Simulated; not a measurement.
A plane-wave DFT run (scalar-relativistic PAW potentials unless the input names others): input and command.

```yaml
crystal:
  lattice:
    - [4.8518438946, 0.0, -0.0009669544]
    - [0.0, 3.0262820917, 0.0]
    - [-0.0042693493, 0.0, 5.2368423171]
  atoms:
    - { symbol: Al, position: [0.5009949296, 0.5, 0.1676430627] }
    - { symbol: Al, position: [0.0019541295, 0.5, 0.835407107] }
    - { symbol: Al, position: [0.0019795476, 0.0, 0.3311249016] }
    - { symbol: Ga, position: [0.4995044844, 0.0, 0.665742039] }
    - { symbol: "N", position: [0.1085379679, 0.0, 0.6661742194] }
    - { symbol: "N", position: [0.1223720409, 0.5, 0.1675342136] }
    - { symbol: "N", position: [0.6250780603, 0.5, 0.8412253155] }
    - { symbol: "N", position: [0.6231778395, 0.0, 0.3251501411] }
basis:
  ecutwfc: 420
kpoints:
  mp_grid: { grid: [3, 4, 2] }
hamiltonian:
  xc: pbe
scf:
  occupations: { method: fermi_dirac, width: 0.2 }
output:
  forces: true
  eigenvalues: true
  stress: true
```

```bash
dft run input.yaml --threads 2 --pin off --max-ram 5120MiB --backend cpu --events-out ev --progress --plain --runs-dir out
```

Abridged log:
```
Basis set: ecut = 420 eV, 1471 PW (Γ), exchange–correlation on 72×48×72 points (8 copies of the dense FFT grid, shifted against one another)
Bands: 30, of which v1, the nominal top of the filled ones, is band 21 counted from 1 (20 counted from 0)
Symmetry: 2 space group operations
k-points: 12 of 24 (time reversal used)
SCF iter   1: F=—  HF=-6939.685322 eV  |F-HF|=—  |Δ(HF+E_count)|=         —  Δρ=1.73e-3  dr2=4.16e-3  ethr=1.77e-3  ⟨swp⟩=6.6  Hψ=1781  notcnv=0
SCF iter   2: F=—  HF=-6939.684574 eV  |F-HF|=—  |Δ(HF+E_count)|=   7.48e-4  Δρ=9.98e-4  dr2=1.07e-3  ethr=9.91e-6  ⟨swp⟩=2.2  Hψ=663  notcnv=0
SCF iter   3: F=—  HF=-6939.684424 eV  |F-HF|=—  |Δ(HF+E_count)|=   1.50e-4  Δρ=3.34e-4  dr2=1.87e-4  ethr=2.56e-6  ⟨swp⟩=2.8  Hψ=625  notcnv=0
SCF iter   4: F=—  HF=-6939.684366 eV  |F-HF|=—  |Δ(HF+E_count)|=   5.79e-5  Δρ=1.15e-4  dr2=1.11e-5  ethr=4.45e-7  ⟨swp⟩=2.0  Hψ=583  notcnv=0
SCF iter   5: F=—  HF=-6939.683916 eV  |F-HF|=—  |Δ(HF+E_count)|=   4.51e-4  Δρ=5.73e-5  dr2=1.91e-6  ethr=2.63e-8  ⟨swp⟩=2.0  Hψ=598  notcnv=0
SCF iter   6: F=—  HF=-6939.683916 eV  |F-HF|=—  |Δ(HF+E_count)|=   8.38e-8  Δρ=1.55e-5  dr2=1.55e-7  ethr=4.55e-9  ⟨swp⟩=2.0  Hψ=594  notcnv=0
SCF iter   7: F=-6939.683916 eV  HF=-6939.683916 eV  |F-HF|=4.39e-9  |Δ(HF+E_count)|=   1.71e-8  Δρ=5.21e-6  dr2=1.46e-8  ethr=2.38e-10  ⟨swp⟩=8.9  Hψ=1447  notcnv=0
SCF 1 converged in 7 iterations: F = -6939.683916 eV  dr2 = 1.46e-8
SCF converged after 7 iterations
Free energy (F): -6939.683916 eV
Harris-Foulkes:  -6939.683916 eV  (|F-HF|=4.39e-9)
Internal energy: -6939.683897 eV  (E = F + TS)
E sigma→0 (E₀):  -6939.683906 eV
Entropy (-TS):   -0.000019 eV (-0.002 meV/atom)
Fermi energy:    11.474122 eV
--- Forces (eV/Å), atoms counted from 1 ---
  atom   1  Al     0.00903728     0.00000000     0.00169280
  atom   2  Al     0.00366478     0.00000000    -0.00535035
  atom   3  Al     0.00694197     0.00000000    -0.00418445
  atom   4  Ga     0.01016817     0.00000000    -0.00774360
  atom   5  N     -0.01290377     0.00000000     0.00932831
  atom   6  N     -0.00636062     0.00000000     0.00632813
  atom   7  N      0.00030094     0.00000000     0.00792850
  atom   8  N     -0.01077370     0.00000000    -0.00797730
--- Stress (GPa, compression-positive) ---
       30.859880       0.000000       0.031117
        0.000000      31.209846       0.000000
        0.031092       0.000000      30.955065
  P = ⅓ Tr σ = 31.0083 GPa (310.083 kbar)
```

Apart from outputs, empty bands and the relaxation, which only the reference makes, the input differs from a reference run on usual settings in scf.occupations.method: "gaussian" → "fermi_dirac"; scf.occupations.width: 0.02 → 0.2; kpoints.mp_grid.grid: [6, 8, 4] → [3, 4, 2]. The reference, at the same geometry, ended its own course with pressure 31.04 GPa, largest force 0.001 eV/Å, gap on the mesh 4.40 eV. This run converged in 7 SCF iterations with an energy at zero smearing 5.28 meV/atom above the reference's, pressure 31.01 GPa, largest force 0.016 eV/Å, gap on the mesh 4.39 eV. Its k mesh is looser than usual, and the result moved.

It took 4.4 s on 2 threads of Intel(R) Xeon(R) Processor @ 2.50GHz (Skylake/Cascade Lake), with other jobs on the host, peak memory 0.33 GiB.